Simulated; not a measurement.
**AlCu3: tests of the settings**

This session on AlCu3 sets out to sweep the set of potentials.

Method: DFT PBE, scalar-relativistic, plane waves, PAW for the base; runs at other levels say so in their headings and inputs.

2 further runs of the same task are left out: 1 for a known fault of the program, 1 set aside as unsound or not needed. Runs told in other sessions of the task aren't counted.

## 1. The starting structure

Symmetry: Pmmn, No. 59, orthorhombic system. The conventional cell has a = 4.173 Å, b = 5.107 Å, c = 4.512 Å, α = 90.00°, β = 90.00°, γ = 90.00°. Al (site symmetry mm2) has 12 Cu at 2.55 to 2.60 Å in its first shell of neighbours. Cu (site symmetry mm2) has 4 Al at 2.55 Å and 8 Cu at 2.58 to 2.60 Å in its first shell of neighbours. Cu (site symmetry m) has 8 Cu at 2.54 to 2.60 Å and 4 Al at 2.57 to 2.60 Å in its first shell of neighbours.

Coordinates:

```xyz
8
Lattice="4.1725 0.0000 0.0000 0.0000 5.1070 0.0000 0.0000 0.0000 4.5117" Properties=species:S:1:pos:R:3 pbc="T T T"
Al    0.0000    0.0000    2.9827
Al    2.0863    2.5535    1.5290
Cu    0.0000    2.5535    2.9898
Cu    2.0863    0.0000    1.5219
Cu    0.0000    1.2816    0.7222
Cu    0.0000    3.8255    0.7222
Cu    2.0863    1.2720    3.7895
Cu    2.0863    3.8351    3.7895
```

Source of the structure: the Materials Project (structure only). It is taken as it stands there.

## 2. The base input

Contents of input.yaml:

```yaml
crystal:
  lattice:
    - [4.1725144, 0.0, 0.0]
    - [0.0, 5.10701746, 0.0]
    - [0.0, 0.0, 4.51171531]
  atoms:
    - { symbol: Al, position: [0.0, 0.0, 0.66111] }
    - { symbol: Al, position: [0.5, 0.5, 0.33889] }
    - { symbol: Cu, position: [0.0, 0.5, 0.66267495] }
    - { symbol: Cu, position: [0.5, 0.0, 0.33732505] }
    - { symbol: Cu, position: [0.0, 0.25094031, 0.16006468] }
    - { symbol: Cu, position: [0.0, 0.74905969, 0.16006468] }
    - { symbol: Cu, position: [0.5, 0.24905969, 0.83993532] }
    - { symbol: Cu, position: [0.5, 0.75094031, 0.83993532] }
basis:
  ecutwfc: 420
kpoints:
  mp_grid: { grid: [8, 8, 8] }
hamiltonian:
  xc: pbe
scf:
  occupations: { method: gaussian, width: 0.1 }
output:
  forces: true
  stress: true
  eigenvalues: true
  populations: true
```

Its results, from an earlier run: -5103.4402 eV/atom at zero smearing, pressure 5.79 GPa, largest force 0.060 eV/Å, no gap on the mesh, in 7 SCF cycles and 50 s.

## 3. Set of potentials set to PAW (harder set)

Contents of input.yaml:

```yaml
crystal:
  lattice:
    - [4.1725144, 0.0, 0.0]
    - [0.0, 5.10701746, 0.0]
    - [0.0, 0.0, 4.51171531]
  atoms:
    - { symbol: Al, position: [0.0, 0.0, 0.66111] }
    - { symbol: Al, position: [0.5, 0.5, 0.33889] }
    - { symbol: Cu, position: [0.0, 0.5, 0.66267495] }
    - { symbol: Cu, position: [0.5, 0.0, 0.33732505] }
    - { symbol: Cu, position: [0.0, 0.25094031, 0.16006468] }
    - { symbol: Cu, position: [0.0, 0.74905969, 0.16006468] }
    - { symbol: Cu, position: [0.5, 0.24905969, 0.83993532] }
    - { symbol: Cu, position: [0.5, 0.75094031, 0.83993532] }
basis: {}
kpoints:
  mp_grid: { grid: [8, 8, 8] }
hamiltonian:
  xc: pbe
  pseudopotentials: { kind: paw, source: dft }
scf:
  occupations: { method: gaussian, width: 0.1 }
output:
  forces: true
  stress: true
  eigenvalues: true
```

Command:

```bash
dft run input.yaml --threads 2 --pin off --max-ram 5120MiB --backend cpu --events-out ev --progress --plain --runs-dir out
```

## 4. Set of potentials set to norm-conserving potentials

Changes to input.yaml since step 3:

```diff
@@ -19,3 +19,3 @@
   xc: pbe
-  pseudopotentials: { kind: paw, source: dft }
+  pseudopotentials: { kind: nc }
 scf:
```

(Steps that only read results are left out.)

**Question.** What does this series show? Wanted: gap on the mesh.

The runs gave:

| quantity | value |
| --- | --- |
| gap on the mesh (eV) by set of potentials | PAW (default set): metal; PAW (harder set): metal; norm-conserving potentials: metal |

No run finds a gap on its mesh. The sets of potentials differ by 0.0 GPa in pressure; their total energies have different zeros and cannot be compared.

Run times: 3 of the runs behind this (PBE single point; inputs of 8 atoms) took 45 s to 3.7 min of wall time each, on 2 threads of Intel Xeon at 2.5 GHz (Skylake/Cascade Lake) or Intel Xeon at 2.7 GHz. The hosts were shared, so the times are rough. The program was a development build.
